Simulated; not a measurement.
Level of theory: DFT PBE, scalar-relativistic, plane waves, PAW. Settings: cutoff 420 eV, Γ-centred meshes spaced at most about 0.3 Å⁻¹, and about 0.25 Å⁻¹ or finer for metals (2π included), Gaussian smearing. No spin polarisation.

Each guess is relaxed in cell and atoms at zero pressure, on a coarse mesh first where it starts far from rest and then on a converged one. The steps can't lower the symmetry of the start, but it can rise. Energies are static (0 K, no zero-point motion).

This guess for ZrSiRu isn't its lowest structure:

```cif
data_structure
_symmetry_space_group_name_H-M 'I4mm'
_symmetry_Int_Tables_number 107
_cell_length_a 3.9989
_cell_length_b 3.9989
_cell_length_c 6.2518
_cell_angle_alpha 90.000
_cell_angle_beta 90.000
_cell_angle_gamma 90.000
_cell_volume 99.97
loop_
_atom_site_label
_atom_site_type_symbol
_atom_site_symmetry_multiplicity
_atom_site_Wyckoff_symbol
_atom_site_fract_x
_atom_site_fract_y
_atom_site_fract_z
_atom_site_occupancy
Zr1 Zr 2 a 0.50000 0.50000 0.15740 1
Si1 Si 2 a 0.00000 0.00000 0.06023 1
Ru1 Ru 2 a 0.00000 0.00000 0.37093 1
```

Question: Where does the relaxation end?

Answer: I4mm at 16.7 Å³/atom → I4mm at 15.9 Å³/atom. Conventional cell: a = 3.045 Å, c = 10.320 Å. Zr has 4 Ru at 2.93 Å, 4 Si at 2.94 Å, 4 Zr at 3.05 Å, 1 Si at 3.16 Å and 1 Ru at 3.18 Å; around Si lie 4 Ru at 2.46 Å, 4 Zr at 2.94 Å, 4 Si at 3.05 Å and 1 Zr at 3.16 Å; Ru is surrounded by 4 Si at 2.46 Å, 4 Zr at 2.93 Å, 4 Ru at 3.05 Å and 1 Zr at 3.18 Å.

```yaml
crystal:
  lattice:
    - [-1.52251, 1.52251, 5.15991]
    - [1.52251, -1.52251, 5.15991]
    - [1.52251, 1.52251, -5.15991]
  atoms:
    - { symbol: Zr, position: [0.69657, 0.69657, 0.00000] }
    - { symbol: Si, position: [0.00325, 0.00325, 0.00000] }
    - { symbol: Ru, position: [0.38874, 0.38874, 0.00000] }
```

Question: How far does this end lie above the lowest form of ZrSiRu relaxed in the same way, and what is that form?

Answer: It lies 0.31 eV/atom above the lowest of the 4 forms computed, a structure that the Crystallography Open Database (COD) lists. Space group P-62m (No. 189), hexagonal, a = 6.698 Å, c = 3.715 Å. Around Zr lie 5 Si at 2.74–2.78 Å, 6 Ru at 2.94–3.05 Å, 4 Zr at 3.49 Å and 2 Zr at 3.72 Å; around Si on a site of symmetry -62m lie 6 Ru at 2.48 Å and 3 Zr at 2.78 Å; around Si on a site of symmetry -6 lie 3 Ru at 2.58 Å and 6 Zr at 2.74 Å; Ru has 4 Si at 2.48–2.58 Å, 2 Ru at 2.84 Å and 6 Zr at 2.94–3.05 Å. That form has 16.0 Å³/atom and no gap on its mesh, nor has the guess's end. Counting Si atoms around Ru and Zr (those within 1.25 times the shortest such distance or 1.15 times the sum of covalent radii), the guess's end and the lowest form both have Zr 5, Ru 4.

Some structure types and database cells were kept out of the candidates from the start, so a known form may be missing.
